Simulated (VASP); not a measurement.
# Settings for InP: relaxation of the cell

InP, P1 (no. 1), 2 atoms in the cell. SCAN, relaxation of the cell; PAW potentials In_d, P (PBE set). VASP 6.6.1.

Wanted: cell lengths a, b, c within 0.2 %; volume within 0.4 %.

Cell lengths a, b, c: deviations are given in % of the longest one.

The series start from Relaxations run in a row: 2; Cutoff ENCUT (eV): 350; Force threshold EDIFFG (eV/Å): -0.01; Relaxation method: conjugate gradient, POTIM 0.5; Precision mode: Accurate. Each series keeps the choices made before it, and each single choice may use up half of a tolerance. Times cover all steps of a run.

## Relaxations run in a row

| Relaxations run in a row | Cell lengths a, b, c, largest deviation against the largest value | Volume (Å³/atom) | Time (s) |
|---|---|---|---|
| 1 | 0.049 % | 25.41 | 1270 |
| 2 | 0 % | 25.37 | 1449 |
| 3 (reference) | 0 % | 25.37 | 1688 |

Chosen: 1, the loosest value from which every tighter one stays within half of the tolerance.

## Cutoff ENCUT (eV)

| Cutoff ENCUT (eV) | Cell lengths a, b, c, largest deviation against the largest value | Volume (Å³/atom) |
|---|---|---|
| 250 | 0.13 % | 25.42 |
| 300 | 0.21 % | 25.37 |
| 350 | 0.16 % | 25.41 |
| 400 | 0.085 % | 25.48 |
| 450 (reference) | 0 % | 25.51 |

Chosen: 400.

A joint check of all choices isn't shown.

## The input

INCAR.step1:
```
SYSTEM = InP
ALGO     = Normal         ! electronic algorithm
EDIFF    = 1E-7           ! SCF threshold, eV
EDIFFG   = -0.01          ! ionic threshold
ENCUT    = 400            ! plane-wave cutoff, eV
IBRION   = 2              ! ionic algorithm
ISIF     = 3              ! what is computed and relaxed
ISMEAR   = 0              ! smearing method
ISYM     = 0            
KPAR     = 4            
LASPH    = .True.         ! aspherical terms in the spheres
LCHARG   = .False.        ! write CHGCAR
LMIXTAU  = .True.       
LREAL    = .False.        ! projectors in reciprocal space
LWAVE    = .False.        ! write WAVECAR
METAGGA  = SCAN           ! meta-GGA
NELM     = 100            ! most SCF steps
NSW      = 80             ! ionic steps
POTIM    = 0.5            ! step
PREC     = Accurate       ! precision mode
SIGMA    = 0.05           ! smearing width, eV
```

INCAR.step2, as INCAR.step1 but for:
```
- EDIFFG = -0.01
- IBRION = 2
- ISIF = 3
- NSW = 80
- POTIM = 0.5
+ ISIF = 2
+ NSW = 0
```

KPOINTS:
```
k-points
0
Gamma
  6 6 6
```

POSCAR.step1:
```
InP
1.0
   -0.0123350000      3.0388580000      3.0194680000
    2.9966640000      0.0097880000      2.9973450000
    2.9917340000      3.0118050000      0.0147180000
In P
1 1
Direct
   -0.0054620000      0.0047770000      0.0049680000
    0.7554620000      0.7452230000      0.7450320000
```

POSCAR.step2:
```
InP
1.0
    0.0002521392      2.9413754224      2.9414008246
    2.9431216266     -0.0006238703      2.9424820828
    2.9431493085      2.9422450708     -0.0007720888
In P
1 1
Direct
    0.9999312329      0.0000535751      0.0000463943
    0.7500687671      0.7499464249      0.7499536057
```

Commands (each step's output is kept before the next begins):
```
cat potpaw_PBE.64/In_d/POTCAR potpaw_PBE.64/P/POTCAR > POTCAR
cp INCAR.step1 INCAR
cp POSCAR.step1 POSCAR
mpirun -np 4 vasp_std > vasp.out
# POSCAR: the CONTCAR of the step before
cp INCAR.step2 INCAR
cp POSCAR.step2 POSCAR
mpirun -np 4 vasp_std > vasp.out
```

Limits: the start was distorted on purpose (volume up by 6 %, random strain, atoms moved at random), so the space group given is the start's and not the crystal's.

The chosen input took VASP 6.6.1 2152 s on 4 cores (AMD EPYC 7R43 (Zen 3)), a shared host.

## An input that fails: cell kept fixed (ISIF = 2) though it was to relax

It runs to its end, but against the unchanged starting input it is off by 3.1 % in the cell lengths a, b, c, 7.2 % in the volume.

Changes against the starting input:
```
(steps 1 and 2)
- ISIF = 3
+ ISIF = 2
(POSCAR.step3)
-    0.0001842646      2.9383317028      2.9380264252
-    2.9388088912      0.0000146700      2.9383958821
-    2.9387837898      2.9384427740     -0.0000777875
+   -0.0123350000      3.0388580000      3.0194680000
+    2.9966640000      0.0097880000      2.9973450000
+    2.9917340000      3.0118050000      0.0147180000
-    0.9999542787      0.0000455320      0.0000331998
-    0.7500457213      0.7499544680      0.7499668002
+    0.0010990118      0.9995037597      0.9990450422
+    0.7489009882      0.7504962403      0.7509549578
```
